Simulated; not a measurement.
## La₂NiO₄

**What was measured.** A cell as deposited of tetragonal La2NiO4 (space group I4/mmm), temperature not stated, from the Crystallography Open Database (2003), has a, c = 3.884, 12.753 Å and 13.74 Å³/atom.

The computed numbers are results of PBE, scalar-relativistic (collinear spin) in a plane-wave PAW code at 420 eV, 10×10×10 k-mesh, Gaussian smearing of 0.05 eV. The datasets are the program's generated set soft_2.

```
CELL_PARAMETERS angstrom
-1.92565 1.92565 6.39363
1.92565 -1.92565 6.39363
1.92565 1.92565 -6.39363
ATOMIC_POSITIONS crystal
La 0.36323 0.36323 0.00000
La 0.63677 0.63677 0.00000
Ni 0.00000 0.00000 0.00000
O 0.50000 0.00000 0.50000
O 0.00000 0.50000 0.50000
O 0.18034 0.18034 0.00000
O 0.81966 0.81966 0.00000
```

The chain of runs began from a cell as deposited in COD, expanded in volume.

Magnetic state: ferromagnetic, site spin moments Ni 0.96; O 0.07 μB.

The geometry was relaxed with PBE and stays fixed; the gap of the first row includes a band path, the others are on their meshes. A negative pressure means that the level wants a smaller cell.

```
level    k-mesh  gap (eV)  P (GPa)  largest spin moment (μB)  f electrons (Löwdin)  rough cost (core-min)
  PBE  10×10×10     metal      0.0                      0.96                  0.30                      –
```

Task: One more run on this cell gave a gap of zero (metallic), a pressure of -7.1 GPa, a largest spin moment of 0.60 μB. Which level was it?
A. r²SCAN (10×10×10, 500 eV)
B. PBEsol (10×10×10)
C. LDA (10×10×10)
D. PBE with spin–orbit coupling, moments started along [001] (10×10×10)

Result: B.

Task: One more run on this cell gave a gap of zero (metallic), a pressure of -11.9 GPa, a largest spin moment of 0.47 μB. Which level was it?
A. PBE with spin–orbit coupling, moments started along [001] (10×10×10)
B. r²SCAN (10×10×10, 500 eV)
C. PBEsol (10×10×10)
D. LDA (10×10×10)

Result: D.

The levels offered and not asked for:
```json
{"level": "r²SCAN", "k-mesh": "10×10×10, 500 eV", "gap (eV)": "metal", "P (GPa)": "-0.7", "largest spin moment (μB)": "1.59", "f electrons (Löwdin)": "0.27", "rough cost (core-min)": "1.7"}
{"level": "PBE with spin–orbit coupling, moments started along [001]", "k-mesh": "10×10×10", "gap (eV)": "metal", "P (GPa)": "-0.5", "largest spin moment (μB)": "0.67", "f electrons (Löwdin)": "0.30", "rough cost (core-min)": "5"}
```

**Why the levels differ.**

The pressures rise from LDA over PBEsol to PBE. The gradient terms favour an uneven density and so weaken the binding; PBEsol's are smaller than PBE's, and LDA has none.

**Against experiment.** PBE gives 3.851, 12.787 Å and 13.55 Å³/atom, −1.4 % in volume (−0.5 % in length) from the database's cell. The axes miss by −0.8 %, +0.3 %, so errors cancel in the volume. PBE more often overestimates volumes; a smaller cell is partly the thermal expansion and zero-point motion that the static lattice lacks.

Site moments are integrated over atomic spheres, and over Gaussian weights of 0.5 Å with spin–orbit coupling, which catches less, so rows with and without it don't compare exactly; the coupling itself also lowers spin moments.

The run wasn't fully tested for a lower electronic state. Compounds of this kind are often insulators, Mott or charge-transfer ones with an open 3d shell, so the metal found may come from the functional, which lacks a U or exact exchange, or from the structure. Only parallel moments were tried, so the real magnetic order may be another.

Levels after the first row that show no cost went on from its state.

Pressures are a third of the stress tensor's trace; costs are rough, on shared cores (AMD EPYC 9R45 96-Core Processor (Zen 5)).
